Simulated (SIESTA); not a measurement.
## MnPt3 under changes of volume

One of the cells (14.830 Å³/atom); the others are scaled copies at fixed shape and fractional positions:

```
Pt Mn
1.0
     3.90000    0.00000    0.00000
     0.00000    3.90000    0.00000
     0.00000    0.00000    3.90000
Pt Mn
3 1
Direct
  0.50000 0.50000 0.00000
  0.50000 0.00000 0.50000
  0.00000 0.50000 0.50000
  0.00000 0.00000 0.00000
```

| Item | Value |
| --- | --- |
| Program | SIESTA 5.4.2 |
| Functional | LDA |
| Potentials or basis | PseudoDojo 0.4 standard (LDA files) |
| Basis | DZP (energy shift 0.003 Ry; two zetas on semicore shells) |
| Grid cutoff | 800 Ry |
| Energy shift | 0.003 Ry |
| k mesh | 5 × 5 × 5 |
| Occupations | fermi-dirac, width 0.05 eV |
| Spin | collinear spin, ferromagnetic start |
| Starting moments | [0.0, 0.0, 0.0, 4.0] μB |

| volume (Å³/atom) | energy over the lowest point (meV/atom) | pressure (GPa) | moment (μB per cell) |
| --- | --- | --- | --- |
| 13.940 | 7.02 | 7.0 | 3.99 |
| 14.237 | 0.00 | 0.8 | 4.02 |
| 14.533 | 3.86 | -4.6 | 4.07 |
| 14.830 | 17.05 | -9.4 | 4.14 |
| 15.126 | ? | ? | ? |
| 15.423 | 66.28 | -16.8 | 4.30 |
| 15.720 | 100.29 | -19.8 | 4.37 |

Problem. What does the run at 15.126 Å³/atom give?

Solution. Energy over the lowest point 38.28 meV/atom; pressure -13.3 GPa; moment 4.22 μB per cell.

Worked out: A Birch-Murnaghan fit of order 3 (a polynomial in V^(-2/3)) to the other rows has its minimum at 14.27 Å³/atom with B0 = V·E''(V) = 276 GPa and B' = 6.2. It gives 38.19 meV/atom at 15.126 Å³/atom, against the run's 38.28, and -dE/dV = -13.4 GPa, against -13.3. A parabola through the other rows of the moment, of slope 0.254 μB per Å³/atom there, gives 4.21 μB, against the run's 4.22.

Energies are extrapolated to zero smearing.

Caveats: short orbitals over semicore shells can move pressures by several GPa; the basis of atomic orbitals isn't converged, which shifts pressures, moduli and gaps.

Cost: 7 timed runs behind this (LDA single point; inputs of 4 atoms) needed 2.2 to 2.9 min of wall time each (median 2.5 min), on one thread of Arm Neoverse V2. Launch command of the longest: `siesta MnPt3.fdf > MnPt3.out 2>&1`. The hosts were shared with other jobs.
